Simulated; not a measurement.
All numbers below come from DFT LDA, scalar-relativistic, plane waves, PAW.

Cutoff 420 eV; k points 10×10×10 on the computed 3-atom cell (Γ-centred); Gaussian smearing, width 0.02 eV; no spin polarisation.

```
CELL_PARAMETERS angstrom
-2.29100 2.29100 3.77878
2.29100 -2.29100 3.77878
2.29100 2.29100 -3.77878
ATOMIC_POSITIONS crystal
Ba 0.00000 0.00000 0.00000
C 0.58701 0.58701 0.00000
C 0.41299 0.41299 0.00000
```

(1) Is this geometry at equilibrium? Which atom feels the largest force?

(2) Give all forces and the stress.

Answers

(1) It isn't. Atom 2 (C) feels (0.00, 0.00, -3.42) eV/Å, 3.420 eV/Å in size, and symmetry-related atoms feel the same size.

(2)
```
atom Fx Fy Fz
 Ba1  0.000  0.000   0.000
  C2  0.000  0.000  -3.420
  C3  0.000  0.000   3.420
```
Stress (GPa, compression positive):
```
 -5.88   0.00   0.00
  0.00  -5.88   0.00
  0.00   0.00 -16.39
```

Cost: the LDA single point behind this (3 atoms in its input) took 13 s of wall time on one thread (processor not recorded). The program was a development build.
